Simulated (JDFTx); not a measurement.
# Hf (Im-3m) in JDFTx: equation of state

Aim: energy against volume of Hf in PBEsol, for its equilibrium volume and stiffness.

Program: JDFTx 1.7.0 (patched build). These are calculated values, not measurements. Logs are shortened: lines on timing, memory, paths and dates and some standing lists are left out, and cuts for length are marked. The log counts tension as positive stress, the text compression.

### 1 The structure

It takes space group Im-3m (No. 229, cubic). Conventional cell: a = 3.610 Å, b = 3.610 Å, c = 3.610 Å, α = 90.00°, β = 90.00°, γ = 90.00°. Around Hf (site symmetry m-3m) lie 8 Hf at 3.13 Å.

This isn't the form of Hf at room conditions, which is hcp.

### 2 Equation of state, PBEsol, 22.11 Å³/atom (volume scaled by 0.94)

The input, Hf.in:

```
lattice \
   -3.3413247770     3.3413247770     3.3413247770 \
    3.3413247770    -3.3413247770     3.3413247770 \
    3.3413247770     3.3413247770    -3.3413247770
coords-type Lattice
ion Hf     0.0000000000     0.0000000000     0.0000000000 1

ion-species pseudo/Hf.upf
elec-cutoff 29
elec-ex-corr gga-PBEsol
kpoint-folding 10 10 10
elec-smearing Fermi 0.0018374661
elec-n-bands 11
electronic-SCF nIterations 100 energyDiffThreshold 1e-09
electronic-minimize nIterations 30 energyDiffThreshold 1e-7
forces-output-coords Cartesian

dump-name run.$VAR
dump End Ecomponents EigStats BandEigs Kpoints Forces Stress
```

Potentials or basis: PseudoDojo-SR-PBEsol-0.4.1-standard with smoothed tails.

The run is started by

```bash
jdftx -c 1 -i Hf.in -o Hf.out
```

Output:

```text
*************** JDFTx 1.7.0 (patched build) ***************

Input parsed successfully to the following command list (including defaults):
[... the input with its defaults ...]

---------- Setting up symmetries ----------

Found 48 point-group symmetries of the bravais lattice
Found 48 space-group symmetries with basis
Applied RMS atom displacement 0 bohrs to make symmetries exact.

---------- Initializing the Grid ----------
R =
[     -3.34132      3.34132      3.34132  ]
[      3.34132     -3.34132      3.34132  ]
[      3.34132      3.34132     -3.34132  ]
unit cell volume = 149.216
G =
[ -3.30481e-17   0.940224   0.940224  ]
[   0.940224 -3.30481e-17   0.940224  ]
[   0.940224   0.940224 -3.30481e-17  ]
Minimum fftbox size, Smin = [  32  32  32  ]
Chosen fftbox size, S = [  32  32  32  ]

---------- Exchange Correlation functional ----------
Initalized PBEsol GGA exchange.
Initalized PBEsol GGA correlation.

---------- Setting up pseudopotentials ----------
Width of ionic core gaussian charges (only for fluid interactions / plotting) set to 0

Reading pseudopotential file 'pseudo/Hf.upf':
  'Hf' pseudopotential, 'PBESOL' functional
  Generated using ONCVPSP code by D. R. Hamann
  12 valence electrons, 4 orbitals, 8 projectors, 1001 radial grid points, with lMax = 3
    5S    l: 0   occupation:  2.0   eigenvalue: -2.463722
    5P    l: 1   occupation:  6.0   eigenvalue: -1.307898
    5D    l: 2   occupation:  2.0   eigenvalue: -0.099752
    6S    l: 0   occupation:  2.0   eigenvalue: -0.188562
  Core radius for overlap checks: 2.38 bohrs.

Initialized 1 species with 1 total atoms.

Folded 1 k-points by 10x10x10 to 1000 k-points.

---------- Setting up k-points, bands, fillings ----------
Reduced to 47 k-points under symmetry.
Computing the number of bands and number of electrons
Calculating initial fillings.
nElectrons:  12.000000   nBands: 11   nStates: 47

----- Setting up reduced wavefunction bases (one per k-point) -----
average nbasis = 1112.621 , ideal nbasis = 1113.030

---------- Setting up ewald sum ----------
Optimum gaussian width for ewald sums = 2.086251 bohr.
Real space sum over 2197 unit cells with max indices [  6  6  6  ]
Reciprocal space sum over 2197 terms with max indices [  6  6  6  ]

---------- Allocating electronic variables ----------
Initializing wave functions:  linear combination of atomic orbitals
Note: number of bands (11) exceeds available atomic orbitals (10)
Hf pseudo-atom occupations:   s ( 2 2 )  p ( 6 )  d ( 2 )
	FillingsUpdate:  mu: +0.545701042  nElectrons: 12.000000
LCAOMinimize: Iter:   0  F: -50.1066253040907625  |grad|_K:  7.692e-05  alpha:  1.000e+00
	FillingsUpdate:  mu: +0.545949693  nElectrons: 12.000000
LCAOMinimize: Iter:   1  F: -50.1066400626210466  |grad|_K:  1.527e-06  alpha:  8.769e-01  linmin:  1.675e-03  cgtest: -2.080e-02
	FillingsUpdate:  mu: +0.545948453  nElectrons: 12.000000
LCAOMinimize: Iter:   2  F: -50.1066400692060796  |grad|_K:  3.333e-08  alpha:  9.935e-01  linmin: -1.436e-02  cgtest:  6.503e-02
LCAOMinimize: Encountered beta<0, resetting CG.
	FillingsUpdate:  mu: +0.545948354  nElectrons: 12.000000
LCAOMinimize: Iter:   3  F: -50.1066400692094902  |grad|_K:  2.115e-09  alpha:  9.315e-01  linmin:  5.902e-02  cgtest: -7.001e-01
LCAOMinimize: Converged (|Delta F|<1.000000e-06 for 2 iters).

-------- Electronic minimization -----------
Will mix electronic density at each iteration.
	FillingsUpdate:  mu: +0.545948354  nElectrons: 12.000000
	FillingsUpdate:  mu: +0.531687290  nElectrons: 12.000000
SCF: Cycle:  0   F: -50.126394085764744   dF: -1.975e-02   |Residual|: 3.695e-02   |deigs|: 5.936e-02
	FillingsUpdate:  mu: +0.528716786  nElectrons: 12.000000
SCF: Cycle:  1   F: -50.127263874924239   dF: -8.698e-04   |Residual|: 1.866e-02   |deigs|: 8.695e-03
	FillingsUpdate:  mu: +0.526033272  nElectrons: 12.000000
SCF: Cycle:  2   F: -50.127506556577430   dF: -2.427e-04   |Residual|: 3.496e-03   |deigs|: 7.537e-03
	FillingsUpdate:  mu: +0.526545379  nElectrons: 12.000000
SCF: Cycle:  3   F: -50.127507400718699   dF: -8.441e-07   |Residual|: 1.905e-03   |deigs|: 1.731e-03
	FillingsUpdate:  mu: +0.526284079  nElectrons: 12.000000
SCF: Cycle:  4   F: -50.127510740858341   dF: -3.340e-06   |Residual|: 2.236e-04   |deigs|: 8.141e-04
	FillingsUpdate:  mu: +0.526227281  nElectrons: 12.000000
SCF: Cycle:  5   F: -50.127510676429544   dF: +6.443e-08   |Residual|: 4.356e-04   |deigs|: 2.410e-04
	FillingsUpdate:  mu: +0.526264664  nElectrons: 12.000000
SCF: Cycle:  6   F: -50.127510800898797   dF: -1.245e-07   |Residual|: 4.104e-05   |deigs|: 1.482e-04
	FillingsUpdate:  mu: +0.526266114  nElectrons: 12.000000
SCF: Cycle:  7   F: -50.127510805224816   dF: -4.326e-09   |Residual|: 1.828e-05   |deigs|: 3.059e-05
	FillingsUpdate:  mu: +0.526269024  nElectrons: 12.000000
SCF: Cycle:  8   F: -50.127510806187495   dF: -9.627e-10   |Residual|: 6.691e-06   |deigs|: 2.469e-05
	FillingsUpdate:  mu: +0.526267688  nElectrons: 12.000000
SCF: Cycle:  9   F: -50.127510806334094   dF: -1.466e-10   |Residual|: 1.970e-06   |deigs|: 2.087e-05
SCF: Converged (|Delta E|<1.000000e-09 for 2 iters).

Setting wave functions to eigenvectors of Hamiltonian

# Stress tensor in Cartesian coordinates [Eh/a0^3]:
[  0.000113102            0            0  ]
[            0  0.000113102            0  ]
[            0            0  0.000113102  ]

# Ionic positions in lattice coordinates:
ion Hf   0.000000000000000   0.000000000000000   0.000000000000000 1

# Forces in Cartesian coordinates:
force Hf   0.000000000000000   0.000000000000000   0.000000000000000 1

# Energy components:
   Eewald =      -39.2097185775335575
       EH =        7.0189272391028661
     Eloc =      -27.1439377406837465
      Enl =        2.6129511172508897
      Exc =      -14.1477527528514191
 Exc_core =        6.2477060954892929
       KE =       14.4948119783610636
-------------------------------------
     Etot =      -50.1270126408646135
       TS =        0.0004981654694789
-------------------------------------
        F =      -50.1275108063340937

IonicMinimize: Iter:   0  F: -50.127510806334094  |grad|_K:  0.000e+00
IonicMinimize: Converged (|grad|_K<1.000000e-04).

#--- Lowdin population analysis ---
# oxidation-state Hf +0.063

Dumping 'run.eigStats' ...
	eMin: -1.733800 at state 0 ( [ +0.000000 +0.000000 +0.000000 ] spin 0 )
	HOMO: +0.525559 at state 25 ( [ +0.100000 +0.400000 -0.400000 ] spin 0 )
	mu  : +0.526268
	LUMO: +0.526658 at state 16 ( [ +0.100000 +0.100000 +0.300000 ] spin 0 )
	eMax: +1.075054 at state 14 ( [ +0.100000 +0.100000 +0.100000 ] spin 0 )
	HOMO-LUMO gap: +0.001100
	Optical gap  : +0.006838 at state 25 ( [ +0.100000 +0.400000 -0.400000 ] spin 0 )
Done!
```

Run time: 9.4 s. Hardware: 1 thread of Intel Xeon 6975P-C (Granite Rapids), shared host; peak memory 0.07 GiB.

Results:

```
Free energy            : -1364.0391 eV
Pressure               : -3.3 GPa
Band gap on the k mesh : none (metal or under the smearing width)
```

### 3 Equation of state, PBEsol, 22.58 Å³/atom (volume scaled by 0.96)

The input, Hf.in:

```
lattice \
   -3.3648560086     3.3648560086     3.3648560086 \
    3.3648560086    -3.3648560086     3.3648560086 \
    3.3648560086     3.3648560086    -3.3648560086
coords-type Lattice
ion Hf     0.0000000000     0.0000000000     0.0000000000 1

ion-species pseudo/Hf.upf
elec-cutoff 29
elec-ex-corr gga-PBEsol
kpoint-folding 10 10 10
elec-smearing Fermi 0.0018374661
elec-n-bands 11
electronic-SCF nIterations 100 energyDiffThreshold 1e-09
electronic-minimize nIterations 30 energyDiffThreshold 1e-7
forces-output-coords Cartesian

dump-name run.$VAR
dump End Ecomponents EigStats BandEigs Kpoints Forces Stress ElecDensity Dtot KEdensity
```

Potentials or basis: PseudoDojo-SR-PBEsol-0.4.1-standard with smoothed tails.

The run is started by

```bash
jdftx -c 1 -i Hf.in -o Hf.out
```

It took 10 s on 1 thread of Intel Xeon 6975P-C (Granite Rapids), shared host; peak memory 0.07 GiB.

The run converged. Its results:

```
Free energy            : -1364.0264 eV
Pressure               : -5.3 GPa
Band gap on the k mesh : none (metal or under the smearing width)
```

### 4 Equation of state, PBEsol, 23.05 Å³/atom (volume scaled by 0.98)

Hf.in: that of step 3 with these lines changed.

```diff
@@ -1,5 +1,5 @@
 lattice \
-   -3.3648560086     3.3648560086     3.3648560086 \
-    3.3648560086    -3.3648560086     3.3648560086 \
-    3.3648560086     3.3648560086    -3.3648560086
+   -3.3880626453     3.3880626453     3.3880626453 \
+    3.3880626453    -3.3880626453     3.3880626453 \
+    3.3880626453     3.3880626453    -3.3880626453
 coords-type Lattice
```

Potentials or basis: PseudoDojo-SR-PBEsol-0.4.1-standard with smoothed tails.

The run is started by

```bash
jdftx -c 1 -i Hf.in -o Hf.out
```

Output:

```text
*************** JDFTx 1.7.0 (patched build) ***************

Input parsed successfully to the following command list (including defaults):
[... the input with its defaults ...]

---------- Setting up symmetries ----------

Found 48 point-group symmetries of the bravais lattice
Found 48 space-group symmetries with basis
Applied RMS atom displacement 0 bohrs to make symmetries exact.

---------- Initializing the Grid ----------
R =
[     -3.38806      3.38806      3.38806  ]
[      3.38806     -3.38806      3.38806  ]
[      3.38806      3.38806     -3.38806  ]
unit cell volume = 155.566
G =
[ 4.40433e-18   0.927253   0.927253  ]
[   0.927253 4.40433e-18   0.927253  ]
[   0.927253   0.927253 4.40433e-18  ]
Minimum fftbox size, Smin = [  32  32  32  ]
Chosen fftbox size, S = [  32  32  32  ]

---------- Exchange Correlation functional ----------
Initalized PBEsol GGA exchange.
Initalized PBEsol GGA correlation.

---------- Setting up pseudopotentials ----------
[... 65 lines left out ...]
SCF: Cycle:  8   F: -50.126377468862209   dF: -9.389e-10   |Residual|: 1.266e-05   |deigs|: 5.976e-05
	FillingsUpdate:  mu: +0.501310435  nElectrons: 12.000000
SCF: Cycle:  9   F: -50.126377469102501   dF: -2.403e-10   |Residual|: 1.731e-06   |deigs|: 6.105e-05
SCF: Converged (|Delta E|<1.000000e-09 for 2 iters).

Setting wave functions to eigenvectors of Hamiltonian

# Stress tensor in Cartesian coordinates [Eh/a0^3]:
[  0.000240781            0            0  ]
[            0  0.000240781            0  ]
[            0            0  0.000240781  ]

# Ionic positions in lattice coordinates:
ion Hf   0.000000000000000   0.000000000000000   0.000000000000000 1

# Forces in Cartesian coordinates:
force Hf   0.000000000000000  -0.000000000000000  -0.000000000000000 1

# Energy components:
   Eewald =      -38.6688257857492843
       EH =        7.2265732950561175
     Eloc =      -27.8557253142626209
      Enl =        2.6117656936559941
      Exc =      -14.1270007871789662
 Exc_core =        6.2477061734553141
       KE =       14.4396612267748381
-------------------------------------
     Etot =      -50.1258454982486157
       TS =        0.0005319708538855
-------------------------------------
        F =      -50.1263774691025006

IonicMinimize: Iter:   0  F: -50.126377469102501  |grad|_K:  0.000e+00
IonicMinimize: Converged (|grad|_K<1.000000e-04).

#--- Lowdin population analysis ---
# oxidation-state Hf +0.072

Dumping 'run.eigStats' ...
	eMin: -1.763393 at state 0 ( [ +0.000000 +0.000000 +0.000000 ] spin 0 )
	HOMO: +0.500217 at state 16 ( [ +0.100000 +0.100000 +0.300000 ] spin 0 )
	mu  : +0.501310
	LUMO: +0.501573 at state 11 ( [ +0.000000 +0.200000 +0.300000 ] spin 0 )
	eMax: +1.038124 at state 14 ( [ +0.100000 +0.100000 +0.100000 ] spin 0 )
	HOMO-LUMO gap: +0.001356
	Optical gap  : +0.010890 at state 8 ( [ +0.000000 +0.100000 +0.300000 ] spin 0 )
Done!
```

Wall time 9.8 s (1 thread of Intel Xeon 6975P-C (Granite Rapids), shared host); peak memory 0.07 GiB.

What came out:

| Quantity | Value |
| --- | --- |
| Free energy | -1364.0082 eV |
| Pressure | -7.1 GPa |
| Band gap on the k mesh | none (metal or under the smearing width) |

### 5 Equation of state, PBEsol, 23.52 Å³/atom

Hf.in: that of step 4 with these lines changed.

```diff
@@ -1,5 +1,5 @@
 lattice \
-   -3.3880626453     3.3880626453     3.3880626453 \
-    3.3880626453    -3.3880626453     3.3880626453 \
-    3.3880626453     3.3880626453    -3.3880626453
+   -3.4109556549     3.4109556549     3.4109556549 \
+    3.4109556549    -3.4109556549     3.4109556549 \
+    3.4109556549     3.4109556549    -3.4109556549
 coords-type Lattice
```

The run is started by

```bash
jdftx -c 1 -i Hf.in -o Hf.out
```

Wall time 12 s (1 thread of Intel Xeon 6975P-C (Granite Rapids), shared host); peak memory 0.08 GiB.

The run converged. Its results:

```
Free energy            : -1363.9850 eV
Pressure               : -8.7 GPa
Band gap on the k mesh : none (metal or under the smearing width)
```

### 6 Equation of state, PBEsol, 23.99 Å³/atom (volume scaled by 1.02)

Hf.in: that of step 5 with these lines changed.

```diff
@@ -1,5 +1,5 @@
 lattice \
-   -3.4109556549     3.4109556549     3.4109556549 \
-    3.4109556549    -3.4109556549     3.4109556549 \
-    3.4109556549     3.4109556549    -3.4109556549
+   -3.4335454237     3.4335454237     3.4335454237 \
+    3.4335454237    -3.4335454237     3.4335454237 \
+    3.4335454237     3.4335454237    -3.4335454237
 coords-type Lattice
```

Potentials or basis: PseudoDojo-SR-PBEsol-0.4.1-standard with smoothed tails.

The run is started by

```bash
jdftx -c 1 -i Hf.in -o Hf.out
```

Run time: 12 s. Hardware: 1 thread of Intel Xeon 6975P-C (Granite Rapids), shared host; peak memory 0.08 GiB.

The run converged. Its results:

| Quantity | Value |
| --- | --- |
| Free energy | -1363.9573 eV |
| Pressure | -10.2 GPa |
| Band gap on the k mesh | none (metal or under the smearing width) |

### 7 Equation of state, PBEsol, 24.46 Å³/atom (volume scaled by 1.04)

Hf.in: that of step 6 with these lines changed.

```diff
@@ -1,5 +1,5 @@
 lattice \
-   -3.4335454237     3.4335454237     3.4335454237 \
-    3.4335454237    -3.4335454237     3.4335454237 \
-    3.4335454237     3.4335454237    -3.4335454237
+   -3.4558417978     3.4558417978     3.4558417978 \
+    3.4558417978    -3.4558417978     3.4558417978 \
+    3.4558417978     3.4558417978    -3.4558417978
 coords-type Lattice
```

The run is started by

```bash
jdftx -c 1 -i Hf.in -o Hf.out
```

Run time: 11 s. Hardware: 1 thread of Intel Xeon 6975P-C (Granite Rapids), shared host; peak memory 0.08 GiB.

Results (log left out):

| Property | Result |
| --- | --- |
| Free energy | -1363.9255 eV |
| Pressure | -11.5 GPa |
| Band gap on the k mesh | none (metal or under the smearing width) |

### 8 Equation of state, PBEsol, 24.93 Å³/atom (volume scaled by 1.06)

Hf.in: that of step 7 with these lines changed.

```diff
@@ -1,5 +1,5 @@
 lattice \
-   -3.4558417978     3.4558417978     3.4558417978 \
-    3.4558417978    -3.4558417978     3.4558417978 \
-    3.4558417978     3.4558417978    -3.4558417978
+   -3.4778541226     3.4778541226     3.4778541226 \
+    3.4778541226    -3.4778541226     3.4778541226 \
+    3.4778541226     3.4778541226    -3.4778541226
 coords-type Lattice
```

The run is started by

```bash
jdftx -c 1 -i Hf.in -o Hf.out
```

Wall time 10 s (1 thread of Intel Xeon 6975P-C (Granite Rapids), shared host); peak memory 0.08 GiB.

It converged, with:

```yaml
Free_energy: -1363.8900 eV
Pressure: -12.7 GPa
Band_gap_on_the_k_mesh: none (metal or under the smearing width)
```

### 9 Equation of state, PBEsol

Potentials or basis: PseudoDojo-SR-PBEsol-0.4.1-standard with smoothed tails.

This step only gathers the single runs of the series.

Results:

| Item | Value |
| --- | --- |
| Equilibrium volume | 21.41 Å³/atom (rough: see the caveat) |
| Bulk modulus | 109 GPa (rough) |

Energy against volume, from the lowest point:
```tsv
volume (Å³/atom)	energy (meV/atom)
22.112	0.00
22.582	12.66
23.052	30.84
23.523	54.02
23.993	81.73
24.464	113.53
24.934	149.05
```

Caveat: the minimum lies near or beyond the end of the volumes run. The run has no spin-orbit coupling, so splittings on Hf are missing.
